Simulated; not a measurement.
Runs of the program on WS2. The cell holds a slab with vacuum, 3 atoms: a = 3.184 Å, b = 3.184 Å, c = 16.951 Å, α = 90.00°, β = 90.00°, γ = 120.00°.

```tsv
task	level	potentials or basis	U	k mesh	cutoff (eV)	basis error allowed	gap on the mesh (eV)	V0 of scaled cells (Å³/atom)	B0 (GPa)	largest force (eV/Å)
density of states	PBEsol+U	all-electron LAPW, scalar-relativistic	W d U = 4 eV	10 × 10 × 2	259	0.002 eV/atom	1.93	-	-	(b)
equation of state	r2SCAN	all-electron LAPW, scalar-relativistic	-	10 × 10 × 2	-	0.002 eV/atom	-	(d)	60	-
band structure	PBEsol	all-electron LAPW, scalar-relativistic	-	8 × 8 × 2	259	0.002 eV/atom	(a)	-	-	0.12
phonons	PBEsol	all-electron LAPW, scalar-relativistic	-	10 × 10 × 2	281	0.002 eV/atom	1.99	-	-	0.12
equation of state	PBEsol	all-electron LAPW, scalar-relativistic	-	10 × 10 × 2	-	0.001 eV/atom	-	48.69	(c)	-
density of states	PBEsol+U	all-electron LAPW, scalar-relativistic	W d U = 6 eV	10 × 10 × 2	259	0.002 eV/atom	1.77	-	-	0.10
equation of state	LDA	all-electron LAPW, scalar-relativistic	-	10 × 10 × 2	-	0.002 eV/atom	-	47.87	63	-
band structure	PBEsol	all-electron PAW datasets made for the crystal	-	10 × 10 × 2	300	-	1.99	-	-	0.12
```

Alike in all rows: no spin polarisation; cell as given; smearing fermi-dirac 0.05 eV.

Fill in the values left out.

(a) 2.06; (b) 0.11; (c) 61; (d) 49.52.

Caveats: spin-orbit coupling is left out, which moves the levels of the heavy elements (some runs); the cell was scaled at fixed shape and fractional positions, which overstates the stiffness of a crystal with free parameters, most of all of layers and chains (some runs); U is the effective U less J, on atomic orbitals that reach past the spheres (some runs).

A k mesh can miss the band edges, and the runs leave out spin-orbit coupling on W.

Not every run made on this cell is shown here.

Run times: 8 timed runs behind this needed 37 s to 7.4 min of wall time each (median 2.7 min), on 2 threads of various AMD EPYC, Arm Neoverse and Intel Xeon processors. Of these: PBEsol band structure (2 runs, 3 atoms), 38 to 96 s each; PBEsol equation of state (3 atoms), 3.7 min; LDA equation of state (3 atoms), 4.8 min; PBEsol phonon run, 5 min; r2SCAN equation of state (3 atoms), 7.4 min. The times give a sense of scale, and aren't a controlled comparison. The hosts were shared with other jobs. The program was a development build.
